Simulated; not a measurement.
All numbers below come from an electronic-structure code, DFT PBE, scalar-relativistic, plane waves, PAW. Settings: cutoff 420 eV, Γ-centred meshes spaced at most about 0.3 Å⁻¹, and about 0.25 Å⁻¹ or finer for metals (2π included), Gaussian smearing. No spin polarisation in the final relaxations.

These are static total energies at zero pressure.

Two forms of Zn₂SeS were relaxed alike.

A.

```
Zn Se S
1.0
    -1.79481    1.79481    5.95187
     1.79481   -1.79481    5.95187
     1.79481    1.79481   -5.95187
Zn Se S
2 1 1
Cartesian
  0.0000 0.0000 7.3647
  0.0000 0.0000 4.5391
  0.0000 0.0000 0.0000
  1.7948 0.0000 2.9759
```

B.

```
Zn Se S
1.0
     3.96954    0.00000    0.00000
    -1.98477    3.43772    0.00000
     0.00000    0.00000   10.52877
Zn Se S
2 1 1
Direct
  0.33333 0.66667 0.00920
  0.33333 0.66667 0.49304
  0.00000 0.00000 0.53679
  0.00000 0.00000 0.01517
```

Task: Which form is favoured at zero pressure, and by what margin per atom?

Result: B is lower, by 237 meV/atom. A has space group I-4m2 (No. 119), 19.2 Å³/atom and no gap on its mesh; B has space group P3m1 (No. 156), 35.9 Å³/atom and a gap of 1.59 eV. Counting S or Se atoms around Zn (for each partner element, those within 1.25 times its shortest distance or 1.15 times the sum of covalent radii, where it is the nearest in units of that sum or under 1.3; a plus sign parts groups by distance over the sum of covalent radii), A has Zn 2+4 and B has Zn 3. Both come from invented guesses. A third cell relaxed alike, in P-4m2 (a Materials Project cell), lies 241 meV/atom below the lower of the two.

Weakly bound directions are ill-defined at this level, which has no dispersion term (P3m1), and this can change margins and order among such cells. Kohn–Sham gaps at this level usually fall short of measured ones. Cells relaxed within their symmetry can be saddle points.

Timing: 3 of the runs behind this (PBE cell relaxation; inputs of 4 atoms) took 48 s to 4.8 min of wall time each, on one thread of AMD EPYC 7R43 (Zen 3). Launch command: `dft run input.yaml --threads 1 --pin off --max-ram 2560MiB --backend cpu --events-out ev --progress --plain --runs-dir out`. The hosts were shared, so the times are rough. The program was a development build.
